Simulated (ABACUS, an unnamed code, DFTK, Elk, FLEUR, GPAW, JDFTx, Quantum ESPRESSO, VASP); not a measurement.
Ag: programs and potentials compared

```xyz
1
Lattice="0.0000 2.0427 2.0427 2.0427 0.0000 2.0427 2.0427 2.0427 0.0000" Properties=species:S:1:pos:R:3 pbc="T T T"
Ag    0.0000    0.0000    0.0000
```

Alike in all runs: task equation of state; functional PBE; k mesh 11 × 11 × 11; occupations fermi-dirac, width 0.05 eV; no spin polarisation; no spin-orbit coupling.

| program and potentials | plane-wave cutoff (eV) | notes | equilibrium volume (Å³/atom) | bulk modulus (GPa) |
| --- | --- | --- | --- | --- |
| unnamed code, unnamed-code PAW (earlier soft set) | 420 | - | 17.81 | 89.7 |
| JDFTx, PseudoDojo-SR-PBE-0.5-standard | 1116 | - | 17.81 | 89.1 |
| VASP, PBE PAW files Ag, 520 eV | 520 | - | 17.80 | 88.6 |
| DFTK, PseudoDojo SR PBE 0.4.1 standard (PBE) | 1116 | - | 17.79 | 90.1 |
| FLEUR, all-electron, FLAPW | - | - | 17.79 | 89.9 |
| GPAW, GPAW PAW data sets (gpaw-data 1.2.1) | 600 | - | 17.79 | 89.9 |
| unnamed code, all-electron LAPW, scalar-relativistic | - | - | 17.80 | 89.5 |
| Quantum ESPRESSO, SSSP 1.3 efficiency PBE | 816 | - | 17.77 | 89.4 |
| Elk, all-electron APW+lo, large basis | - | - | 17.79 | 90.3 |
| ABACUS, PseudoDojo NC SR 0.4.1 PBE standard, plane waves | 1116 | - | 17.81 | 89.7 |

The equilibrium volume spans 17.77 (Quantum ESPRESSO, SSSP 1.3 efficiency PBE) to 17.81 Å³/atom (JDFTx, PseudoDojo-SR-PBE-0.5-standard), with all-electron results at 17.79 to 17.80. The bulk modulus spans 88.6 (VASP, PBE PAW files Ag, 520 eV) to 90.3 GPa (Elk, all-electron APW+lo, large basis), with all-electron results at 89.5 to 90.3. For a metal such a mesh isn't converged, which the comparison doesn't need.

The functional is the same throughout but for its coding, so the spread measures potentials, basis and numerics; runs on potential files found faulty are left out.

The programs agree closely on silver's equation of state, and the potential-based volumes scatter on both sides of the all-electron ones, so there is no common bias from replacing the core. This is plausible chemically: the deep core barely responds to compression, while the filled 4d shell and the 5s electrons govern cohesion and stiffness. DFTK and ABACUS, with nominally the same PseudoDojo table and cutoff, still give 17.79 and 17.81 Å³/atom. Differences of this size therefore can't be assigned to the potentials alone, and they give no basis for ranking the programs. Nor does a smaller volume consistently mean a stiffer lattice: Quantum ESPRESSO has the smallest volume but not the largest bulk modulus.

Agreement between programs is not agreement with experiment. Real silver is denser and stiffer than these results, a familiar PBE error in late 4d metals, where the gradient correction tends to weaken cohesion too much. Since the all-electron runs share the deviation, better potentials would not remove it.

Wall time of the PBE equation of state in the unnamed code (2 runs): 5.2 to 29 s each on one thread. The hosts were shared, so the times are rough. The unnamed code was a development build. Quantum ESPRESSO was version 7.5.
